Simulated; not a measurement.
Fe3Si:

```
CELL_PARAMETERS angstrom
2.83564 0.00000 0.00000
0.00000 2.83564 0.00000
0.00000 0.00000 5.50704
ATOMIC_POSITIONS crystal
Fe 0.50000 0.50000 0.24224
Fe 0.00000 0.00000 0.50000
Fe 0.50000 0.50000 0.75777
Si 0.00000 0.00000 0.00000
```

Measurements of this composition are mostly on another form, of space group No. 225.

Base run:

```yaml
Program: an electronic-structure code
Functional: r2SCAN
Potentials_or_basis: all-electron LAPW, scalar-relativistic
Cutoff: 291 eV (chosen from the basis error)
Basis_error_allowed: 0.002 eV/atom
k_mesh: 9 × 9 × 5
Occupations: fermi-dirac, width 0.05 eV
Spin: collinear spin, ferromagnetic start
Starting_moments: "[3.0, 3.0, 3.0, 0.0] μB"
```

Its results: pressure 1.2 GPa; net moment 6.33 μB per cell; site moments Fe +1.96, +2.83; Si -0.13 μB; largest force 0.259 eV/Å.

The run is repeated on the same cell with these changes: functional from r2SCAN to LDA. What comes out?

Pressure -16.5 GPa; net moment 4.72 μB per cell; site moments Fe +1.12, +2.61; Si -0.05 μB; largest force 0.106 eV/Å.

Wall times with 4 atoms in the input: LDA band structure, 27 s; r2SCAN band structure, 43 s. They ran on 4 threads of Arm Neoverse V2. This isn't a like-for-like benchmark. The hosts were shared, so the times are rough. The program was a development build.
